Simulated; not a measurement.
Crystal: HfS2.

```
Hf S
1.0
     3.63966    0.00000    0.00000
    -1.81983    3.15204    0.00000
     0.00000    0.00000    6.05556
Hf S
1 2
Cartesian
  0.0000 0.0000 0.0000
  0.0000 2.1014 1.4294
  1.8198 1.0507 4.6262
```

The cell is a database's computed one.

```yaml
Program: an electronic-structure code
Task: relaxation of cell and atoms
Functional: PBEsol
Potentials_or_basis: all-electron LAPW, scalar-relativistic
Basis_error_allowed: 0.002 eV/atom
k_mesh: 8 × 8 × 5
Occupations: fermi-dirac, width 0.05 eV
Spin: no spin polarisation
```

At the start: volume 23.16 Å³/atom.

Q: How do energy, volume and symmetry change on relaxing?

A: Over 5 steps the energy falls by 3.9 meV/atom and the volume is 22.19 Å³/atom (-4.2 %); space group P-3m1 (No. 164, to 0.05 Å).

The path:
| step | energy change (eV) | largest force (eV/Å) | volume (Å³) |
| --- | --- | --- | --- |
| 1 | 0.0000 | 0.0105 | 69.47 |
| 2 | -0.0114 | 0.0140 | 67.29 |
| 3 | -0.0117 | 0.0018 | 66.94 |
| 4 | -0.0118 | 0.0053 | 66.57 |
| 5 | -0.0118 | 0.0054 | 66.57 |

Final structure:
```
Hf S
1.0
     3.59323    0.00000    0.00000
    -1.79661    3.11183    0.00000
     0.00000    0.00000    5.95338
Hf S
1 2
Direct
  0.00000 0.00000 0.00000
  0.33333 0.66667 0.24351
  0.66667 0.33333 0.75649
```

Caveat: this functional lacks dispersion, which binds the layers, so the pressure and a relaxed spacing across them are unreliable.

Time and hardware: the PBEsol cell relaxation behind this (3 atoms in its input) took 74 s of wall time on 2 threads of Intel Xeon at 2.5 GHz (Skylake/Cascade Lake), with a peak memory of 0.44 GiB. Command: `dft run input.yaml --threads 2 --pin off --max-ram 8192MiB --backend cpu --events-out ev --progress --plain --runs-dir out`. The host was shared, and the program was a development build.
